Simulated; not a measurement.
**How far is PAW off for NbIr?**

```
Nb Ir
1.0
     2.87823    0.00000    0.00000
     0.00000    2.87823    0.00000
     0.00000    0.00000    3.87415
Nb Ir
1 1
Direct
  0.50000 0.50000 0.50000
  0.00000 0.00000 0.00000
```

Atoms are numbered in the order listed.

Structure from Materials Project entry mp-1359 (possibly hypothetical), not relaxed further.

Spin–orbit coupling is left out, though it moves levels of the heavy atoms by tenths of an eV or more.

Methods: DFT, PBE, PAW with the program's default frozen-core files, scalar-relativistic; DFT, PBE, all-electron LAPW, scalar-relativistic.

For PAW: a Γ-centred 14×14×11 k mesh, Fermi–Dirac smearing of 0.05 eV, cutoff 420 eV, no spin polarisation. LAPW targets a basis error of 0.25 meV/atom. The runs share mesh, smearing and spin set-up. Plane-wave (PAW) pressures include the program's estimate of the Pulay term.

Stress and pressure are positive in compression.

Levels count from the Fermi level.

PAW results:

```csv
quantity,PAW
pressure (GPa),0.24
stress xx (GPa),-0.34
stress zz (GPa),1.42
highest filled level at Γ (eV),-0.349
lowest empty level at Γ (eV),1.481
highest filled level at A (eV),-1.266
lowest empty level at A (eV),1.299
highest filled level at Z (eV),-0.114
lowest empty level at Z (eV),0.984
```

**Question.** What does full-potential LAPW give for the same quantities?

**Answer.** 
```tsv
quantity	LAPW
pressure (GPa)	0.24
stress xx (GPa)	-0.34
stress zz (GPa)	1.41
highest filled level at Γ (eV)	-0.350
lowest empty level at Γ (eV)	1.481
highest filled level at A (eV)	-1.265
lowest empty level at A (eV)	1.299
highest filled level at Z (eV)	-0.116
lowest empty level at Z (eV)	0.985
```

Of two timed runs behind this (inputs of 2 atoms), the shorter needed 7.4 s of wall time and the longer 99 s, on one thread of Arm Neoverse V2. Launch command: `dft run input.yaml --threads 1 --pin off --max-ram 2048MiB --backend cpu --events-out ev --progress --plain --runs-dir out`. The hosts were shared with other jobs. The program was a development build.
